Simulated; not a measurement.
Crystal: CSO.

```xyz
3
Lattice="3.2940 1.9018 2.0235 -3.2940 1.9018 2.0235 0.0000 -3.8036 2.0235" Properties=species:S:1:pos:R:3 pbc="T T T"
S     0.0000    0.0000    3.2842
O     0.0000    0.0000    6.0189
C     0.0000    0.0000    4.8425
```

The cell comes from a database or a generator and needn't be the stable form of this composition.

Base run:

| Property | Result |
| --- | --- |
| Program | unnamed code |
| Functional | LDA |
| Potentials or basis | built-in PAW |
| Cutoff | 420 eV (not typed: the program's choice for these potentials) |
| k mesh | 7 × 7 × 7 |
| Occupations | fermi-dirac, width 0.05 eV |
| Spin | no spin polarisation |

Its results: band gap on the k mesh 4.78 eV, indirect (least direct gap 4.92 eV); pressure -2.3 GPa; largest force 1.436 eV/Å.

Q: The run is repeated on the same cell with these changes: functional from LDA to r2SCAN; cutoff from 420 eV (not typed: the program's choice for these potentials) to 500 eV (not typed: the program's choice for these potentials). What comes out?

A: Band gap on the k mesh 5.37 eV, indirect (least direct gap 5.50 eV); pressure -1.7 GPa; largest force 1.590 eV/Å.

r2SCAN gives the wider gap, since meta-GGAs in the generalised Kohn-Sham scheme recover part of the derivative discontinuity.

Caveats: the PAW data sets come from PBE, with cores solved anew for the run's functional, which leaves a small shift of forces and pressure; forces of over 1 eV/Å show positions far from the minimum, so gaps and moduli don't describe the material at rest.

Wall-clock times with 3 atoms in the input: LDA band structure, 6.7 s; r2SCAN band structure, 12 s. They ran on 2 threads of Arm Neoverse V2. Launch command: `dft run input.yaml --threads 2 --pin off --max-ram 5632MiB --backend cpu --events-out ev --progress --plain --runs-dir out`. Each time covers all that its run computed. The hosts were shared with other jobs. The program was a development build.
